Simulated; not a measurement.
AlP: convergence with k mesh

Input of the first run (k mesh 2 × 2 × 2); the others differ in this setting and in those tied to it:

input.yaml

```yaml
crystal:
  lattice:
    - [0.0, 2.7255, 2.7255]
    - [2.7255, 0.0, 2.7255]
    - [2.7255, 2.7255, 0.0]
  atoms:
    - { symbol: P, position: [0.75, 0.75, 0.75] }
    - { symbol: Al, position: [0.0, 0.0, 0.0] }
kpoints:
  mp_grid: { grid: [2, 2, 2] }
scf:
  occupations: { method: fermi_dirac, width: 0.05 }
hamiltonian:
  xc: lda
  pseudopotentials: { kind: all_electron, lapw: { basis_error: 0.001 } }
output:
  forces: true
  stress: true
  eigenvalues: true
```

Potentials or basis: all-electron LAPW, scalar-relativistic.

Run with:

```sh
$ dft run input.yaml --threads 1 --pin off --max-ram 3072MiB --backend cpu --events-out ev --progress --plain --runs-dir out
```

Hardware: 1 thread of Arm Neoverse V2 (shared host).

```tsv
k mesh	energy less the tightest run, at zero smearing (meV/atom)	pressure (GPa)	gap on the mesh (eV)	SCF cycles	CPU time (s)	peak memory (GiB)
2 × 2 × 2	957.48	5.17	1.130	6	0.77	0.2
3 × 3 × 3	200.64	0.55	1.989	6	1.1	0.2
4 × 4 × 4	52.23	-0.45	1.402	6	1.6	0.2
5 × 5 × 5	15.26	-0.74	1.674	6	1.9	0.2
6 × 6 × 6	4.83	-0.82	1.433	6	2.6	0.21
8 × 8 × 8	0.56	-0.86	1.437	6	4.3	0.22
10 × 10 × 10	0.07	-0.86	1.438	6	6.5	0.24
12 × 12 × 12	0.00	-0.86	1.438	6	9.7	0.27
```

Against the tightest run, the energy stays within 1 meV/atom from 8 × 8 × 8 on; the pressure stays within 0.1 GPa from 6 × 6 × 6 on; the gap on the mesh stays within 0.01 eV from 6 × 6 × 6 on. Meshes of other sizes hit other points, so gaps and Fermi surfaces needn't settle smoothly. The tightest run that finished is the yardstick and may itself not be fully converged.
